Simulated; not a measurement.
Space group P4/nmm:1 (No. 129). a = 3.911 Å, b = 3.911 Å, c = 8.110 Å, α = 90.00°, β = 90.00°, γ = 90.00°
```tsv
atom	site	symmetry	x	y	z
Bi	2c	4mm	0.0000	0.5000	0.1575
Cl	2c	4mm	0.0000	0.5000	0.6709
O	2a	-4m2	0.0000	0.0000	0.0000
```

Equation of state of this BiClO structure (not necessarily the ground state), with shape and atoms relaxed at each volume where symmetry leaves them free. All numbers below come from DFT PBE, scalar-relativistic, plane waves, PAW.

Settings: cutoff 420 eV, Γ-centred mesh 6×6×4 on the computed 6-atom cell, Gaussian smearing of 0.02 eV; no spin polarisation.

```tsv
V (Å³/atom)	E − E(largest V) (meV/atom)	P (GPa)	gap on mesh (eV)
18.193	19.24	4.19	2.72
18.813	7.27	2.18	2.68
19.433	1.53	0.99	2.65
20.053	-0.78	0.38	2.66
20.673	-1.41	0.01	2.68
21.294	-1.25	-0.20	2.70
21.914	-0.79	-0.21	2.72
22.741	0.00	-0.24	2.74
```

**Question.** Fit a third-order Birch–Murnaghan equation to E(V).

**Answer.** V0 = 20.60 Å³/atom, B0 = 10 GPa, B0' = 27.2. B0' is unusual or poorly fixed by this range.

Spin-orbit coupling is left out, which matters for the bands of heavy elements. The cell holds layers, and where no dispersion correction was added their binding is poorly described.

Wall-clock times with 6 atoms in the input, where recorded: PBE cell relaxation, 35 s; PBE fixed-volume relaxation (7 runs), 82 s to 1.7 min each. They ran on one thread of Arm Neoverse N1. The times give a sense of scale, and aren't a controlled comparison. The hosts were shared with other jobs. The program was a development build.
